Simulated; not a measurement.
EuGe3Ir:

```
Ir Eu Ge
1.0
    -2.23615    2.23615    5.06737
     2.23615   -2.23615    5.06737
     2.23615    2.23615   -5.06737
Ir Eu Ge
1 1 3
Direct
  0.34772 0.34772 0.00000
  0.00035 0.00035 0.00000
  0.58438 0.58438 0.00000
  0.74508 0.24508 0.50000
  0.24508 0.74508 0.50000
```

The cell is a database's computed one.

| Property | Result |
| --- | --- |
| Program | unnamed code |
| Task | relaxation of cell and atoms |
| Functional | BLYP |
| Dispersion | D4 |
| Potentials or basis | built-in PAW |
| Cutoff | 420 eV (not typed: the program's choice for these potentials) |
| k mesh | 8 × 8 × 8 |
| Occupations | fermi-dirac, width 0.05 eV |
| Spin | collinear spin, ferromagnetic start |
| Starting moments | [0.6, 7.0, 0.0, 0.0, 0.0] μB |

At the start: volume 20.27 Å³/atom.

Where does the relaxation end?

It ends after 4 steps and the volume is 20.02 Å³/atom (-1.3 %); space group I4mm (No. 107, to 0.05 Å); moment 6.75 μB per cell.

The path:
| step | energy change (eV) | largest force (eV/Å) | volume (Å³) |
| --- | --- | --- | --- |
| 1 | 0.0000 | 0.2596 | 101.36 |
| 2 | -0.0131 | 0.0801 | 99.65 |
| 3 | -0.0144 | 0.0054 | 100.08 |
| 4 | -0.0139 | 0.0054 | 100.08 |

Final structure:
```
Ir Eu Ge
1.0
    -2.22483    2.22483    5.05472
     2.22483   -2.22483    5.05472
     2.22483    2.22483   -5.05472
Ir Eu Ge
1 1 3
Direct
  0.34984 0.34984 0.00000
  0.00052 0.00052 0.00000
  0.58673 0.58673 0.00000
  0.74275 0.24275 0.50000
  0.24275 0.74275 0.50000
```

Caveat: the plane-wave basis is chosen anew once the cell has moved, so the energies of steps on either side of that aren't comparable; without U or exact exchange the f levels are misplaced, which can close gaps and shift moments and volumes; the PAW data sets come from PBE, with cores solved anew for the run's functional, which leaves a small shift of forces and pressure.

The BLYP+D4 cell relaxation behind this (5 atoms in its input) needed 1.7 min on 2 threads of Intel Xeon Platinum 8488C (Sapphire Rapids), with a peak memory of 0.8 GiB. The command was `dft run input.yaml --threads 2 --pin off --max-ram 5632MiB --backend cpu --events-out ev --progress --plain --runs-dir out`. The host was shared with other jobs. The program was a development build.
